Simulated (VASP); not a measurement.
# Si (a cell with a defect) in VASP: further runs, part 2 of 2

VASP 6.6.1.

### 3 Single point, PBEsol, collinear spin, ferromagnetic start

INCAR

```
SYSTEM = Si
  ALGO = Normal
  EDIFF = 1E-5
  ENCUT = 350
  GGA = PS
  ISIF = 2
  ISMEAR = 0
  ISPIN = 2
  KPAR = 4
  LASPH = .TRUE.
  LCHARG = .FALSE.
  LORBIT = 11
  LREAL = Auto
  LWAVE = .FALSE.
  MAGMOM = 0 0 0 0 0 0 0 0 0 0 0 0.25 0.25 0.25 0 0 0 0 0 0.25 0 0 0
  NELECT = 91.0
  NELM = 120
  PREC = Accurate
  SIGMA = 0.03
```

KPOINTS

```
k-points
0
G
  2 3 3
  0 0 0
```

POSCAR

```
Si
1.0
    0.0000000000      8.1555000000      8.1555000000
    5.4370000000      0.0000000000      5.4370000000
    5.4370000000      5.4370000000      0.0000000000
Si
23
Direct
    0.0000000000      0.0000000000      0.5000000000
    0.0000000000      0.5000000000      0.0000000000
    0.0000000000      0.5000000000      0.5000000000
    0.3333330000      0.0000000000      0.0000000000
    0.3333330000      0.0000000000      0.5000000000
    0.3333330000      0.5000000000      0.0000000000
    0.3333330000      0.5000000000      0.5000000000
    0.6666670000      0.0000000000      0.0000000000
    0.6666670000      0.0000000000      0.5000000000
    0.6666670000      0.5000000000      0.0000000000
    0.6666670000      0.5000000000      0.5000000000
    0.0833333333      0.1250000000      0.1250000000
    0.0833333333      0.1250000000      0.6250000000
    0.0833333333      0.6250000000      0.1250000000
    0.0833333333      0.6250000000      0.6250000000
    0.4166663333      0.1250000000      0.1250000000
    0.4166663333      0.1250000000      0.6250000000
    0.4166663333      0.6250000000      0.1250000000
    0.4166663333      0.6250000000      0.6250000000
    0.7500003333      0.1250000000      0.1250000000
    0.7500003333      0.1250000000      0.6250000000
    0.7500003333      0.6250000000      0.1250000000
    0.7500003333      0.6250000000      0.6250000000
```

Potentials or basis: VASP PAW PBE potentials, release 64 (Si).

On the command line:

```bash
cat potpaw_PBE.64/Si/POTCAR > POTCAR
mpirun -np 4 vasp_std > vasp.out
```

OUTCAR:

```text
SYSTEM = Si
   EDIFF = 1E-5
   ENCUT = 350
   GGA = PS
   ISIF = 2
   ISMEAR = 0
   ISPIN = 2
   LASPH = .TRUE.
   LORBIT = 11
   LREAL = Auto
   NELECT = 91.0
   NELM = 120
   PREC = Accurate

 ion  position               nearest neighbor table
   1  0.000  0.000  0.500-  21 2.35  13 2.35  15 2.35  12 2.35
   2  0.000  0.500  0.000-  22 2.35  14 2.35  12 2.35  15 2.35
   3  0.000  0.500  0.500-  23 2.35  15 2.35  13 2.35  14 2.35
   4  0.333  0.000  0.000-  12 2.35  16 2.35  18 2.35  17 2.35
   5  0.333  0.000  0.500-  13 2.35  17 2.35  19 2.35  16 2.35
   6  0.333  0.500  0.000-  14 2.35  18 2.35  16 2.35  19 2.35
   7  0.333  0.500  0.500-  15 2.35  19 2.35  17 2.35  18 2.35
   8  0.667  0.000  0.000-  20 2.35  21 2.35  22 2.35  16 2.35
   9  0.667  0.000  0.500-  21 2.35  20 2.35  23 2.35  17 2.35
  10  0.667  0.500  0.000-  22 2.35  20 2.35  23 2.35  18 2.35
  11  0.667  0.500  0.500-  23 2.35  22 2.35  21 2.35  19 2.35
  12  0.083  0.125  0.125-   4 2.35   2 2.35   1 2.35
  13  0.083  0.125  0.625-   5 2.35   1 2.35   3 2.35
  14  0.083  0.625  0.125-   6 2.35   2 2.35   3 2.35
  15  0.083  0.625  0.625-   7 2.35   3 2.35   1 2.35   2 2.35
  16  0.417  0.125  0.125-   4 2.35   6 2.35   5 2.35   8 2.35
  17  0.417  0.125  0.625-   5 2.35   7 2.35   4 2.35   9 2.35
  18  0.417  0.625  0.125-   6 2.35   4 2.35   7 2.35  10 2.35
[... 1219 lines left out ...]
  energy-cutoff  :      350.00
  volume of cell :      482.17
      direct lattice vectors                 reciprocal lattice vectors
     0.000000000  8.155500000  8.155500000    -0.061308320  0.061308320  0.061308320
     5.437000000  0.000000000  5.437000000     0.091962479 -0.091962479  0.091962479
     5.437000000  5.437000000  0.000000000     0.091962479  0.091962479 -0.091962479

 POSITION                                       TOTAL-FORCE (eV/Angst)
 -----------------------------------------------------------------------------------
      2.71850      2.71850      0.00000        -0.029012      0.043761     -0.231925
      2.71850      0.00000      2.71850        -0.029012     -0.231925      0.043761
      5.43700      2.71850      2.71850         0.303914     -0.012933     -0.012933
      0.00000      2.71850      2.71850        -0.120099     -0.044065     -0.044065
      2.71850      5.43700      2.71850         0.096027      0.205762     -0.127477
      2.71850      2.71850      5.43700         0.096027     -0.127477      0.205762
[... 15 lines left out ...]
      4.07775      6.79625      9.51475         0.065852     -0.015287     -0.112620
      6.79625      9.51475      9.51475         0.030294     -0.018521     -0.018521
 -----------------------------------------------------------------------------------
    total drift:                                0.001358     -0.000497     -0.000497

  FREE ENERGIE OF THE ION-ELECTRON SYSTEM (eV)
  ---------------------------------------------------
  free  energy   TOTEN  =      -133.8674698637 eV

  energy  without entropy=     -133.8637835121  energy(sigma->0) =     -133.86562669

 total charge

# of ion       s       p       d       tot
------------------------------------------
    1        0.755   0.914   0.000   1.668
    2        0.755   0.914   0.000   1.668
    3        0.754   0.917   0.000   1.671
    4        0.755   0.919   0.000   1.674
    5        0.752   0.923   0.000   1.676
    6        0.752   0.923   0.000   1.676
[... 15 lines left out ...]
   22        0.751   0.926   0.000   1.678
   23        0.750   0.928   0.000   1.679
--------------------------------------------------
tot         17.499  20.749   0.000  38.248

 magnetization (x)

# of ion       s       p       d       tot
------------------------------------------
    1        0.001   0.001   0.000   0.001
    2        0.001   0.001   0.000   0.001
    3       -0.000  -0.000   0.000  -0.000
    4        0.000   0.002   0.000   0.002
    5        0.000   0.000   0.000   0.000
    6        0.000   0.000   0.000   0.000
[... 15 lines left out ...]
   22        0.000   0.000   0.000   0.000
   23        0.000   0.001   0.000   0.001
--------------------------------------------------
tot          0.012   0.043   0.000   0.055
```

OSZICAR:

```text
N       E                     dE             d eps       ncg     rms          rms(c)
DAV:   1     0.174377073882E+03    0.17438E+03   -0.27554E+04  1856   0.942E+02
DAV:   2    -0.117853528260E+03   -0.29223E+03   -0.28111E+03  2284   0.161E+02
DAV:   3    -0.135999371135E+03   -0.18146E+02   -0.17846E+02  2296   0.375E+01
DAV:   4    -0.136419801325E+03   -0.42043E+00   -0.41840E+00  2320   0.696E+00
DAV:   5    -0.136430443312E+03   -0.10642E-01   -0.10629E-01  2336   0.106E+00    0.164E+01
DAV:   6    -0.134544541376E+03    0.18859E+01   -0.19220E+00  2208   0.365E+00    0.964E+00
DAV:   7    -0.133928264555E+03    0.61628E+00   -0.26359E+00  2272   0.415E+00    0.147E+00
DAV:   8    -0.133864435123E+03    0.63829E-01   -0.54014E-01  2216   0.222E+00    0.116E+00
DAV:   9    -0.133866551141E+03   -0.21160E-02   -0.50307E-02  2200   0.720E-01    0.422E-01
DAV:  10    -0.133867395385E+03   -0.84424E-03   -0.48088E-03  2368   0.232E-01    0.258E-01
DAV:  11    -0.133867304798E+03    0.90587E-04   -0.32159E-03  2288   0.164E-01    0.138E-01
DAV:  12    -0.133867440592E+03   -0.13579E-03   -0.56959E-04  2192   0.791E-02    0.508E-02
DAV:  13    -0.133867461447E+03   -0.20856E-04   -0.83319E-05  2272   0.292E-02    0.299E-02
DAV:  14    -0.133867469864E+03   -0.84165E-05   -0.18950E-05  1512   0.152E-02
   1 F= -.13386747E+03 E0= -.13386563E+03  d E =-.368635E-02  mag=     0.1513
```

It took 67 s on 4 MPI ranks of Intel Xeon 6975P-C (Granite Rapids), shared host; peak memory 0.58 GiB.

What came out:

```yaml
Free_energy: -133.8675 eV
Largest_force: 0.557 eV/Å
Band_gap_on_the_k_mesh: none (metal or under the smearing width)
Net_moment: 0.15 μB per cell
Site_moments: Si +0.00, -0.00, +0.03, +0.01 μB
Valence_electrons_inside_the_program's_atomic_spheres: Si 1.67, 1.68, 1.61
```

Forces in eV/Å, atoms in the order of the input:
```
Si  -0.029  0.044 -0.232
Si  -0.029 -0.232  0.044
Si   0.304 -0.013 -0.013
Si  -0.120 -0.044 -0.044
Si   0.096  0.206 -0.127
Si   0.096 -0.127  0.206
Si  -0.007  0.001  0.001
Si  -0.235  0.357  0.357
Si  -0.215  0.218  0.178
Si  -0.215  0.178  0.218
Si  -0.016  0.004  0.004
Si   0.109  0.006  0.006
Si  -0.052 -0.213  0.039
Si  -0.052  0.039 -0.213
Si  -0.028  0.034  0.034
Si   0.287 -0.149 -0.149
Si   0.037 -0.201  0.060
Si   0.037  0.060 -0.201
Si  -0.041 -0.006 -0.006
Si  -0.091 -0.015 -0.015
Si   0.066 -0.113 -0.015
Si   0.066 -0.015 -0.113
Si   0.030 -0.019 -0.019
```

Caveat: the cell is charged against a uniform background, so pressure and absolute levels hang on convention; the PAW data sets were made with another functional, which shifts forces and pressure a little; the cell was measured hot, at 618 K.

### 4 Single point, PBEsol

Changes to INCAR since step 3:

```diff
@@ -7,3 +7,2 @@
   ISMEAR = 0
-  ISPIN = 2
   KPAR = 4
@@ -14,3 +13,2 @@
   LWAVE = .FALSE.
-  MAGMOM = 0 0 0 0 0 0 0 0 0 0 0 0.25 0.25 0.25 0 0 0 0 0 0.25 0 0 0
   NELECT = 91.0
```

KPOINTS is that of step 3.

POSCAR is that of step 3.

On the command line:

```bash
cat potpaw_PBE.64/Si/POTCAR > POTCAR
mpirun -np 4 vasp_std > vasp.out
```

It took 33 s on 4 MPI ranks of Intel Xeon 6975P-C (Granite Rapids), shared host; peak memory 0.39 GiB.

Results (log left out):

```
Free energy                                           : -133.8673 eV
Largest force                                         : 0.558 eV/Å
Band gap on the k mesh                                : none (metal or under the smearing width)
Valence electrons inside the program's atomic spheres : Si 1.67, 1.68, 1.61
```

Forces on the atoms (eV/Å):
```
Si  -0.031  0.041 -0.228
Si  -0.031 -0.228  0.041
Si   0.303 -0.012 -0.012
Si  -0.108 -0.045 -0.045
Si   0.097  0.208 -0.128
Si   0.097 -0.128  0.208
Si  -0.008  0.000  0.000
Si  -0.233  0.358  0.358
Si  -0.214  0.217  0.178
Si  -0.214  0.178  0.217
Si  -0.015  0.002  0.002
Si   0.094  0.003  0.003
Si  -0.047 -0.213  0.037
Si  -0.047  0.037 -0.213
Si  -0.025  0.033  0.033
Si   0.287 -0.153 -0.153
Si   0.036 -0.199  0.062
Si   0.036  0.062 -0.199
Si  -0.041 -0.004 -0.004
Si  -0.097 -0.015 -0.015
Si   0.065 -0.111 -0.015
Si   0.065 -0.015 -0.111
Si   0.031 -0.018 -0.018
```

Levels at points of the mesh, in eV from the Fermi level:
| k point | band 43 | band 44 | band 45 | band 46 | band 47 | band 48 |
| --- | --- | --- | --- | --- | --- | --- |
| (0.00, 0.00, 0.00) | -0.30 | -0.01 | 0.02 | 0.90 | 1.08 | 1.13 |
| (0.50, 0.00, 0.00) | -0.51 | -0.11 | -0.11 | 0.07 | 1.03 | 1.08 |

Caveat: the cell is charged against a uniform background, so pressure and absolute levels hang on convention; the PAW data sets were made with another functional, which shifts forces and pressure a little; the cell was measured hot, at 618 K.

### 5 Single point, PBEsol, collinear spin, ferromagnetic start

Changes to INCAR since step 4:

```diff
@@ -1,3 +1,3 @@
 SYSTEM = Si
-  ALGO = Normal
+  ALGO = All
   EDIFF = 1E-5
@@ -7,2 +7,4 @@
   ISMEAR = 0
+  ISPIN = 2
+  ISYM = 0
   KPAR = 4
@@ -13,2 +15,3 @@
   LWAVE = .FALSE.
+  MAGMOM = 0 0 0 0 0 0 0 0 0 0 0 0.75 0.75 0.75 0 0 0 0 0 0.75 0 0 0
   NELECT = 91.0
```

KPOINTS is that of step 4.

POSCAR is that of step 4.

Potentials or basis: VASP PAW PBE potentials, release 64 (Si).

On the command line:

```bash
cat potpaw_PBE.64/Si/POTCAR > POTCAR
mpirun -np 4 vasp_std > vasp.out
```

OUTCAR:

```text
SYSTEM = Si
   EDIFF = 1E-5
   ENCUT = 350
   GGA = PS
   ISIF = 2
   ISMEAR = 0
   ISPIN = 2
   ISYM = 0
   LASPH = .TRUE.
   LORBIT = 11
   LREAL = Auto
   NELECT = 91.0
   NELM = 120
   PREC = Accurate

 ion  position               nearest neighbor table
   1  0.000  0.000  0.500-  21 2.35  13 2.35  15 2.35  12 2.35
   2  0.000  0.500  0.000-  22 2.35  14 2.35  12 2.35  15 2.35
   3  0.000  0.500  0.500-  23 2.35  15 2.35  13 2.35  14 2.35
   4  0.333  0.000  0.000-  12 2.35  16 2.35  18 2.35  17 2.35
   5  0.333  0.000  0.500-  13 2.35  17 2.35  19 2.35  16 2.35
   6  0.333  0.500  0.000-  14 2.35  18 2.35  16 2.35  19 2.35
   7  0.333  0.500  0.500-  15 2.35  19 2.35  17 2.35  18 2.35
   8  0.667  0.000  0.000-  20 2.35  21 2.35  22 2.35  16 2.35
   9  0.667  0.000  0.500-  21 2.35  20 2.35  23 2.35  17 2.35
  10  0.667  0.500  0.000-  22 2.35  20 2.35  23 2.35  18 2.35
  11  0.667  0.500  0.500-  23 2.35  22 2.35  21 2.35  19 2.35
  12  0.083  0.125  0.125-   4 2.35   2 2.35   1 2.35
  13  0.083  0.125  0.625-   5 2.35   1 2.35   3 2.35
  14  0.083  0.625  0.125-   6 2.35   2 2.35   3 2.35
  15  0.083  0.625  0.625-   7 2.35   3 2.35   1 2.35   2 2.35
  16  0.417  0.125  0.125-   4 2.35   6 2.35   5 2.35   8 2.35
  17  0.417  0.125  0.625-   5 2.35   7 2.35   4 2.35   9 2.35
  18  0.417  0.625  0.125-   6 2.35   4 2.35   7 2.35  10 2.35
  19  0.417  0.625  0.625-   7 2.35   5 2.35   6 2.35  11 2.35
  20  0.750  0.125  0.125-   8 2.35   9 2.35  10 2.35
  21  0.750  0.125  0.625-   1 2.35   9 2.35   8 2.35  11 2.35
[... 1407 lines left out ...]
     0.000000000  8.155500000  8.155500000    -0.061308320  0.061308320  0.061308320
     5.437000000  0.000000000  5.437000000     0.091962479 -0.091962479  0.091962479
     5.437000000  5.437000000  0.000000000     0.091962479  0.091962479 -0.091962479

 POSITION                                       TOTAL-FORCE (eV/Angst)
 -----------------------------------------------------------------------------------
      2.71850      2.71850      0.00000        -0.028615      0.047721     -0.233570
      2.71850      0.00000      2.71850        -0.028607     -0.233567      0.047714
      5.43700      2.71850      2.71850         0.303654     -0.012277     -0.012261
      0.00000      2.71850      2.71850        -0.123020     -0.042959     -0.042956
      2.71850      5.43700      2.71850         0.096411      0.204777     -0.127133
      2.71850      2.71850      5.43700         0.096403     -0.127136      0.204778
[... 15 lines left out ...]
      4.07775      6.79625      9.51475         0.066575     -0.017484     -0.112055
      6.79625      9.51475      9.51475         0.031984     -0.019431     -0.019400
 -----------------------------------------------------------------------------------
    total drift:                                0.005144     -0.000179     -0.000160

  FREE ENERGIE OF THE ION-ELECTRON SYSTEM (eV)
  ---------------------------------------------------
  free  energy   TOTEN  =      -133.8674628641 eV

  energy  without entropy=     -133.8639081885  energy(sigma->0) =     -133.86568553

 total charge

# of ion       s       p       d       tot
------------------------------------------
    1        0.755   0.914   0.000   1.668
    2        0.755   0.914   0.000   1.668
    3        0.754   0.917   0.000   1.671
    4        0.755   0.919   0.000   1.674
    5        0.752   0.923   0.000   1.676
    6        0.752   0.923   0.000   1.676
[... 15 lines left out ...]
   22        0.751   0.926   0.000   1.678
   23        0.750   0.928   0.000   1.679
--------------------------------------------------
tot         17.499  20.749   0.000  38.248

 magnetization (x)

# of ion       s       p       d       tot
------------------------------------------
    1        0.001   0.001   0.000   0.001
    2        0.001   0.001   0.000   0.001
    3       -0.000  -0.000   0.000  -0.000
    4        0.000   0.002   0.000   0.002
    5        0.000   0.000   0.000   0.000
    6        0.000   0.000   0.000   0.000
[... 15 lines left out ...]
   22        0.000   0.000   0.000   0.000
   23        0.000   0.001   0.000   0.001
--------------------------------------------------
tot          0.013   0.046   0.000   0.060
```

Run time: 1.7 min. Hardware: 4 MPI ranks of Intel Xeon 6975P-C (Granite Rapids), shared host; peak memory 0.85 GiB.

What came out:

| Property | Result |
| --- | --- |
| Free energy | -133.8675 eV |
| Largest force | 0.557 eV/Å |
| Band gap on the k mesh | none (metal or under the smearing width) |
| Net moment | 0.16 μB per cell |
| Site moments | Si +0.00, -0.00, +0.03, +0.01 μB |
| Valence electrons inside the program's atomic spheres | Si 1.67, 1.68, 1.61 |

Forces in eV/Å, atoms in the order of the input:
```
Si  -0.029  0.048 -0.234
Si  -0.029 -0.234  0.048
Si   0.304 -0.012 -0.012
Si  -0.123 -0.043 -0.043
Si   0.096  0.205 -0.127
Si   0.096 -0.127  0.205
Si  -0.007  0.000  0.000
Si  -0.236  0.357  0.357
Si  -0.214  0.219  0.175
Si  -0.214  0.175  0.219
Si  -0.013  0.005  0.005
Si   0.110  0.008  0.008
Si  -0.054 -0.212  0.040
Si  -0.054  0.040 -0.212
Si  -0.029  0.035  0.035
Si   0.288 -0.149 -0.149
Si   0.036 -0.202  0.061
Si   0.036  0.061 -0.202
Si  -0.040 -0.007 -0.007
Si  -0.091 -0.017 -0.017
Si   0.067 -0.112 -0.017
Si   0.067 -0.017 -0.112
Si   0.032 -0.019 -0.019
```

Caveat: the cell is charged against a uniform background, so pressure and absolute levels hang on convention; the PAW data sets were made with another functional, which shifts forces and pressure a little; the cell was measured hot, at 618 K.
